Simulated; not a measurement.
# What DFT gives for SrBiBrO₂

```xyz
10
Lattice="5.7409 0.0000 0.0000 2.8704 -6.3826 0.0000 0.0000 0.0000 -5.6198" Properties=species:S:1:pos:R:3 pbc="T T T"
Bi    2.8704   -5.3665   -4.2149
Bi    5.7409   -1.0161   -1.4050
O     1.4180    0.0000    0.0000
O     4.3229    0.0000   -2.8099
O     4.3229    0.0000    0.0000
O     1.4180    0.0000   -2.8099
Br    5.7409   -3.2475   -4.2149
Br    2.8704   -3.1351   -1.4050
Sr    2.8704   -1.3493   -4.2149
Sr    5.7409   -5.0333   -1.4050
```

Level: PBE, no spin polarisation; 420 eV; 5×5×5 Γ-centred mesh; fermi-dirac occupations (width 0.1 eV); the program, fixed geometry.

Task: Is it stable against the elements?

Result: -1.91 eV an atom against the elements' usual phases (free molecules for gases, crystals otherwise, with no correction for O₂ or N₂), so it is bound against them; other compounds may still compete. Relaxing would lower it.

Task: What do density and ELF say about some of the short contacts?

Result: Bi–O at 2.24 Å: least valence density 0.56 e/Å³ and ELF 0.27 there. O–Sr at 2.43 Å: least valence density 0.29 e/Å³ and ELF 0.12 there, a closed-shell (ionic or weak) contact. Br–Sr at 3.33 Å: least valence density 0.09 e/Å³ and ELF 0.06 there, a closed-shell (ionic or weak) contact. These are pseudo-fields; inside the PAW spheres they differ from the all-electron ones.

Task: Where is the largest force?

Result: The largest is on O4 (and as large on other atoms): 0.92 eV/Å, components (0.92, 0.00, 0.00). It makes 51° with the line to a nearest neighbour, Bi2 at 2.24 Å.

Task: What is the band gap?

Result: The gap is 3.13 eV, indirect (the least direct gap found is 3.45 eV). A semilocal functional usually gives too small a gap.

Task: Give the Bader charges.

Result: Bader charges in e: Sr +1.57, Bi +1.69, Br -0.78, O -1.24. In the mean Bi gives up most and O takes most.

Task: Which orbitals make up the band edges?

Result: Within 0.7 eV of the edges, the states project mainly on O p (77 %) below the gap and on Bi p (50 %) and O p (16 %) above it.

Task: What does the stress say?

Result: The pressure is 2.7 GPa (compression positive), so with the atoms held at these fractions the cell would first expand; the forces are large, so a full relaxation may end otherwise. The principal stresses 1.7, 2.7, 3.9 GPa differ, so its shape would change too.

Origin: a database entry at a rescaled volume. Caveats: no spin-orbit coupling, which can shift this gap by tenths of an eV.

Time and hardware: the run behind this (10 atoms in its input) needed 70 s (wall time) on one thread (processor not recorded). The program was a development build.
